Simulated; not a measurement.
**Na3PS4: the band gap up the ladder of functionals**

The task here is to estimate one member of a computed series from the others.

The runs shown are made with an electronic-structure code. PAW datasets, plane waves. No spin polarisation and no zero-point or thermal motion.

## The cell

The cell was relaxed beforehand with r2SCAN.

It is tetragonal, P-42_1c (No. 114); conventional cell a = 6.929 Å, c = 7.097 Å, 21.30 Å³ an atom. Around Na lie 6 S at 2.82–2.98 Å; around Na lie 4 S at 2.91 Å; around P lie 4 S at 2.06 Å; around S lie 1 P at 2.06 Å and 4 Na at 2.82–2.98 Å.

The structure in full:

```cif
data_structure
_symmetry_space_group_name_H-M 'P 1'
_symmetry_Int_Tables_number 1
_cell_length_a 6.9292
_cell_length_b 6.9292
_cell_length_c 7.0966
_cell_angle_alpha 90.000
_cell_angle_beta 90.000
_cell_angle_gamma 90.000
_cell_volume 340.74
loop_
_atom_site_label
_atom_site_type_symbol
_atom_site_fract_x
_atom_site_fract_y
_atom_site_fract_z
_atom_site_occupancy
Na1 Na 0.00000 0.50000 0.41666 1
Na2 Na 0.50000 0.00000 0.58334 1
Na3 Na 0.50000 0.00000 0.08334 1
Na4 Na 0.00000 0.50000 0.91666 1
Na5 Na 0.00000 0.00000 0.00000 1
Na6 Na 0.50000 0.50000 0.50000 1
P1 P 0.00000 0.00000 0.50000 1
P2 P 0.50000 0.50000 0.00000 1
S1 S 0.30895 0.34876 0.16553 1
S2 S 0.34876 0.69105 0.83447 1
S3 S 0.65124 0.30895 0.83447 1
S4 S 0.80895 0.15124 0.33447 1
S5 S 0.19105 0.84876 0.33447 1
S6 S 0.69105 0.65124 0.16553 1
S7 S 0.15124 0.19105 0.66553 1
S8 S 0.84876 0.80895 0.66553 1
```

Set-up of the first run:

File input.yaml:

```yaml
crystal:
  lattice:
    - [6.9292325985, 0.0, 0.0]
    - [0.0, 6.9292325985, 0.0]
    - [0.0, 0.0, 7.096615099]
  atoms:
    - { symbol: Na, position: [0.0, 0.5, 0.4166595554] }
    - { symbol: Na, position: [0.5, 0.0, 0.5833404446] }
    - { symbol: Na, position: [0.5, 0.0, 0.0833404446] }
    - { symbol: Na, position: [0.0, 0.5, 0.9166595554] }
    - { symbol: Na, position: [0.0, 0.0, 0.0] }
    - { symbol: Na, position: [0.5, 0.5, 0.5] }
    - { symbol: P, position: [0.0, 0.0, 0.5] }
    - { symbol: P, position: [0.5, 0.5, 0.0] }
    - { symbol: S, position: [0.308948609, 0.3487601061, 0.165533208] }
    - { symbol: S, position: [0.3487601061, 0.691051391, 0.834466792] }
    - { symbol: S, position: [0.6512398939, 0.308948609, 0.834466792] }
    - { symbol: S, position: [0.808948609, 0.1512398939, 0.334466792] }
    - { symbol: S, position: [0.191051391, 0.8487601061, 0.334466792] }
    - { symbol: S, position: [0.691051391, 0.6512398939, 0.165533208] }
    - { symbol: S, position: [0.1512398939, 0.191051391, 0.665533208] }
    - { symbol: S, position: [0.8487601061, 0.808948609, 0.665533208] }
kpoints:
  mp_grid: { grid: [4, 4, 4] }
  band_path:
    path:
      - [[0.0, 0.0, 0.0], [-1.526328703924e-52, 0.5, -1.1289399474e-34], [0.5, 0.5, -1.1289399474e-34], [0.0, 0.0, 0.0], [-7.701007397601e-86, 1.482022451522e-52, 0.5], [-1.526328703924e-52, 0.5, 0.5], [0.5, 0.5, 0.5], [-7.701007397601e-86, 1.482022451522e-52, 0.5]]
      - [[-1.526328703924e-52, 0.5, -1.1289399474e-34], [-1.526328703924e-52, 0.5, 0.5]]
      - [[0.5, 0.5, -1.1289399474e-34], [0.5, 0.5, 0.5]]
    npoints: 10
hamiltonian:
  xc: pbe
scf:
  occupations: { method: fermi_dirac, width: 0.02 }
  n_extra_bands: 8
output:
  forces: true
  stress: true
  eigenvalues: true
  write_density: true
  write_potential: true
  elf: true
  volumetric_format: npy
```

Among the steps run: PBE bands along the symmetry lines; r2SCAN; HSE06; PBE0.

One of the session's tables, all rows but one given; the rest of the session is left out.

| level | gap (eV) |
| --- | --- |
| PBE | 2.27 |
| r2SCAN | 2.67 |
| HSE06 | 3.37 |
| PBE0 | ? |

Estimate the missing values for PBE0.

The run gave: gap (eV): 4.10. In the column «gap (eV)» it is the highest.

Meshes: PBE 4×4×4, r2SCAN 4×4×4, HSE06 2×2×2, PBE0 2×2×2

In words: PBE gives the least gap, 2.27 eV, and PBE0 the largest, 4.10 eV. Against HSE06, PBE is short by 1.10 eV, at 67 % of it, and r2SCAN 79 %. PBE0 lies 0.73 eV above HSE06, which differs from it by screening the long-range exchange.

To keep in mind: Warnings in the runs' records: stress scf threshold loose, stress exchange threshold loose.

Wall time of the runs with 16 atoms in the input: r2SCAN single point, 9.1 s; PBE band structure, 11 s; HSE06 single point, 33 s; PBE0 single point, 52 s. They ran on one NVIDIA H100 GPU, with 2 threads of AMD EPYC 7R13 (Zen 3). This isn't a like-for-like benchmark. The hosts were shared, and the program was a development build.
